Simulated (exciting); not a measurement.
# TlCl (Pm-3m) in exciting: single point with PBE

Aim: the single point of TlCl with PBE.

All numbers are computed with exciting sodium; they aren't measurements. Logs are shortened: lines on timing, memory, paths and dates and some standing lists are left out, and cuts for length are marked.

### 1 Starting point

Symmetry: Pm-3m, No. 221, cubic system. The conventional cell has a = 3.834 Å, b = 3.834 Å, c = 3.834 Å, α = 90.00°, β = 90.00°, γ = 90.00°. Around Tl (site symmetry m-3m) lie 8 Cl at 3.32 Å. Cl (site symmetry m-3m) has 8 Tl at 3.32 Å as nearest neighbours.

### 2 Single point, PBE

File input.xml:

```xml
<input>
  <title>TlCl</title>
  <structure speciespath="./" tshift="false">
    <crystal scale="1">
      <basevect>7.245209961815 0.000000000000 0.000000000000</basevect>
      <basevect>0.000000000000 7.245209961815 0.000000000000</basevect>
      <basevect>0.000000000000 0.000000000000 7.245209961815</basevect>
    </crystal>
    <species speciesfile="Tl.xml" rmt="2.3">
      <atom coord="0.000000000000 0.000000000000 0.000000000000"/>
    </species>
    <species speciesfile="Cl.xml" rmt="1.9">
      <atom coord="0.500000000000 0.500000000000 0.500000000000"/>
    </species>
  </structure>
  <groundstate do="fromscratch" ngridk="7 7 7" rgkmax="7.5" gmaxvr="14" lmaxapw="10" lmaxmat="10" lmaxvr="8" xctype="GGA_PBE" stype="Gaussian" swidth="0.00040424" nempty="10" ValenceRelativity="iora*" epsengy="1e-05" epspot="1e-05" maxscl="60" tforce="true" outputlevel="low"/>
  <properties>
    <chargedensityplot>
      <plot3d>
        <box grid="20 20 20">
          <origin coord="0 0 0"/>
          <point coord="1 0 0"/>
          <point coord="0 1 0"/>
          <point coord="0 0 1"/>
        </box>
      </plot3d>
    </chargedensityplot>
    <elfplot>
      <plot3d>
        <box grid="20 20 20">
          <origin coord="0 0 0"/>
          <point coord="1 0 0"/>
          <point coord="0 1 0"/>
          <point coord="0 0 1"/>
        </box>
      </plot3d>
    </elfplot>
    <exccplot>
      <plot3d>
        <box grid="20 20 20">
          <origin coord="0 0 0"/>
          <point coord="1 0 0"/>
          <point coord="0 1 0"/>
          <point coord="0 0 1"/>
        </box>
      </plot3d>
    </exccplot>
  </properties>
</input>
```

Potentials or basis: all-electron LAPW+lo, shipped species files, valence relativity iora*.

Run with:

```sh
> OMP_NUM_THREADS=1 exciting_smp
```

INFO.OUT:

```text
================================================================================
EXCITING SODIUM started
[... 10 lines left out ...]

 Lattice vectors (cartesian) :
      7.2452099618      0.0000000000      0.0000000000
      0.0000000000      7.2452099618      0.0000000000
      0.0000000000      0.0000000000      7.2452099618

 Reciprocal lattice vectors (cartesian) :
      0.8672192166      0.0000000000      0.0000000000
      0.0000000000      0.8672192166      0.0000000000
      0.0000000000      0.0000000000      0.8672192166

 Unit cell volume                           :     380.3232947859
 Brillouin zone volume                      :       0.6522088361

 Species :    1 (Tl)
     parameters loaded from                 :    Tl.xml
     name                                   :    thallium

     atomic positions (lattice) :
       1 :   0.00000000  0.00000000  0.00000000

 Species :    2 (Cl)
     parameters loaded from                 :    Cl.xml
     name                                   :    chlorine

     atomic positions (lattice) :
       1 :   0.50000000  0.50000000  0.50000000

 Total number of atoms per unit cell        :       2

 Spin treatment                             :    spin-unpolarised

 Number of Bravais lattice symmetries       :      48
 Number of crystal symmetries               :      48

 k-point grid                               :       7    7    7
 Total number of k-points                   :      20
 k-point set is reduced with crystal symmetries

 R^MT_min * |G+k|_max (rgkmax)              :       7.50000000

 G-vector grid sizes                        :      36    36    36
 Total number of G-vectors                  :   17557

 Total nuclear charge                       :     -98.00000000
 Total electronic charge                    :      98.00000000

 Number of empty states                     :      10
 Total number of valence states             :      24

 Exchange-correlation type                  :      20
     Perdew-Burke-Ernzerhof, Phys. Rev. Lett. 77, 3865 (1996)
     Generalised gradient approximation (GGA)

 Smearing scheme                            :    Gaussian
 Smearing width                             :       0.00040424

++++++++++++++++++++++++++++++++++++++++++++++++++++++++++++++++++++++++++++++++
+ Ending initialization                                                        +
++++++++++++++++++++++++++++++++++++++++++++++++++++++++++++++++++++++++++++++++

********************************************************************************
* Groundstate module started                                                   *
********************************************************************************
 Output level for this task is set to low

++++++++++++++++++++++++++++++++++++++++++++++++++++++++++++++++++++++++++++++++
[... 5 lines left out ...]
+ SCF iteration number :    1                                                  +
++++++++++++++++++++++++++++++++++++++++++++++++++++++++++++++++++++++++++++++++
 Total energy                               :    -20743.14302616
 _______________________________________________________________
 Fermi energy                               :         0.14429299
 DOS at Fermi energy (states/Ha/cell)       :         0.00000000
 Electron charge: Core leakage              :         0.00087306

 Estimated fundamental gap                  :         0.11836630
        valence-band maximum at    4      0.4286  0.0000  0.0000
     conduction-band minimum at    4      0.4286  0.0000  0.0000

++++++++++++++++++++++++++++++++++++++++++++++++++++++++++++++++++++++++++++++++
+ SCF iteration number :    2                                                  +
++++++++++++++++++++++++++++++++++++++++++++++++++++++++++++++++++++++++++++++++
 Total energy                               :    -20747.77124535
 _______________________________________________________________
 Fermi energy                               :         0.14899979
 DOS at Fermi energy (states/Ha/cell)       :         0.00000000
 Electron charge: Core leakage              :         0.00086740

 Estimated fundamental gap                  :         0.10478667
        valence-band maximum at    4      0.4286  0.0000  0.0000
     conduction-band minimum at    4      0.4286  0.0000  0.0000

 RMS change in effective potential (target) :  0.575315E-01  ( 0.100000E-04)
 Absolute change in total energy   (target) :   4.62822      ( 0.100000E-04)
 Charge distance                   (target) :  0.349451E-02  ( 0.100000E-04)
 Abs. change in max-nonIBS-force   (target) :   0.00000      ( 0.500000E-04)

++++++++++++++++++++++++++++++++++++++++++++++++++++++++++++++++++++++++++++++++
+ SCF iteration number :    3                                                  +
++++++++++++++++++++++++++++++++++++++++++++++++++++++++++++++++++++++++++++++++
 Total energy                               :    -20749.44498720
 _______________________________________________________________
 Fermi energy                               :         0.15109298
 DOS at Fermi energy (states/Ha/cell)       :         0.00000000
 Electron charge: Core leakage              :         0.00086578

 Estimated fundamental gap                  :         0.09757996
        valence-band maximum at    4      0.4286  0.0000  0.0000
     conduction-band minimum at    4      0.4286  0.0000  0.0000

 RMS change in effective potential (target) :  0.390268E-01  ( 0.100000E-04)
 Absolute change in total energy   (target) :   1.67374      ( 0.100000E-04)
 Charge distance                   (target) :  0.174294E-02  ( 0.100000E-04)
 Abs. change in max-nonIBS-force   (target) :   0.00000      ( 0.500000E-04)
[... 181 lines left out ...]
++++++++++++++++++++++++++++++++++++++++++++++++++++++++++++++++++++++++++++++++
+ SCF iteration number :   14                                                  +
++++++++++++++++++++++++++++++++++++++++++++++++++++++++++++++++++++++++++++++++
 Total energy                               :    -20750.14482606
 _______________________________________________________________
 Fermi energy                               :         0.14940099
 DOS at Fermi energy (states/Ha/cell)       :         0.00000000
 Electron charge: Core leakage              :         0.00086456

 Estimated fundamental gap                  :         0.09358925
        valence-band maximum at    4      0.4286  0.0000  0.0000
     conduction-band minimum at    4      0.4286  0.0000  0.0000

 RMS change in effective potential (target) :  0.212660E-08  ( 0.100000E-04)
 Absolute change in total energy   (target) :  0.146915E-05  ( 0.100000E-04)
 Charge distance                   (target) :  0.396012E-09  ( 0.100000E-04)
 Abs. change in max-nonIBS-force   (target) :   0.00000      ( 0.500000E-04)

++++++++++++++++++++++++++++++++++++++++++++++++++++++++++++++++++++++++++++++++
+ SCF iteration number :   15                                                  +
++++++++++++++++++++++++++++++++++++++++++++++++++++++++++++++++++++++++++++++++
 Total energy                               :    -20750.14482761
 _______________________________________________________________
 Fermi energy                               :         0.14940099
 DOS at Fermi energy (states/Ha/cell)       :         0.00000000
 Electron charge: Core leakage              :         0.00086456

 Estimated fundamental gap                  :         0.09358925
        valence-band maximum at    4      0.4286  0.0000  0.0000
     conduction-band minimum at    4      0.4286  0.0000  0.0000

 RMS change in effective potential (target) :  0.277141E-08  ( 0.100000E-04)
 Absolute change in total energy   (target) :  0.154268E-05  ( 0.100000E-04)
 Charge distance                   (target) :  0.545233E-09  ( 0.100000E-04)
 Abs. change in max-nonIBS-force   (target) :   0.00000      ( 0.500000E-04)

++++++++++++++++++++++++++++++++++++++++++++++++++++++++++++++++++++++++++++++++
| Convergency criteria checked for the last 2 iterations                       +
| Convergence targets achieved. Performing final SCF iteration                 +
++++++++++++++++++++++++++++++++++++++++++++++++++++++++++++++++++++++++++++++++
 Total energy                               :    -20750.14482703
 _______________________________________________________________
 Fermi energy                               :         0.14940099
 DOS at Fermi energy (states/Ha/cell)       :         0.00000000
 Electron charge: Core leakage              :         0.00086456

 Estimated fundamental gap                  :         0.09358925
        valence-band maximum at    4      0.4286  0.0000  0.0000
     conduction-band minimum at    4      0.4286  0.0000  0.0000

++++++++++++++++++++++++++++++++++++++++++++++++++++++++++++++++++++++++++++++++
+ Self-consistent loop stopped                                                 +
++++++++++++++++++++++++++++++++++++++++++++++++++++++++++++++++++++++++++++++++
 STATE.OUT is written

--------------------------------------------------------------------------------
- Writing atomic positions and forces                                          -
--------------------------------------------------------------------------------

 Atomic positions (lattice) :
 atom     1  Tl  :     0.00000000    0.00000000    0.00000000
 atom     2  Cl  :     0.50000000    0.50000000    0.50000000

 Total atomic forces including IBS (cartesian) :
 atom     1  Tl  :     0.00000000    0.00000000    0.00000000
 atom     2  Cl  :     0.00000000   -0.00000000    0.00000000

 Atomic force components including IBS (cartesian) :
 atom     1  Tl  :    -0.00000000    0.00000000    0.00000000   HF force
                 :     0.00000000   -0.00000000    0.00000000   core correction
                 :    -0.00000000    0.00000000    0.00000000   IBS correction
 atom     2  Cl  :     0.00000000    0.00000000    0.00000000   HF force
                 :    -0.00000000    0.00000000    0.00000000   core correction
                 :     0.00000000    0.00000000    0.00000000   IBS correction

********************************************************************************
* Groundstate module stopped                                                   *
********************************************************************************

--------------------------------------------------------------------------------
- CAUTION! Warnings have been written in file WARNING.OUT !                    -
--------------------------------------------------------------------------------
================================================================================
| EXCITING SODIUM stopped                                                      =
================================================================================
```

Wall time 1.9 min (1 thread of Arm Neoverse V1, shared host); peak memory 0.15 GiB.

What came out:

| Quantity | Value |
| --- | --- |
| Free energy | -564640.2055 eV |
| Band gap on the k mesh | 2.55 eV, direct |

Levels at points of the mesh, in eV from the valence-band top:
```csv
k point,band 10,band 11,band 12,band 13,band 14,band 15,band 16,band 17
"(0.00, 0.00, 0.00)",-4.39,-1.35,-1.35,-1.35,7.98,7.98,7.99,7.99
```

Caveat: spin-orbit coupling is left out, which as a rule narrows the gap of such compounds by several tenths of an eV; an odd mesh through Γ misses points on the zone boundary, where band edges often lie.
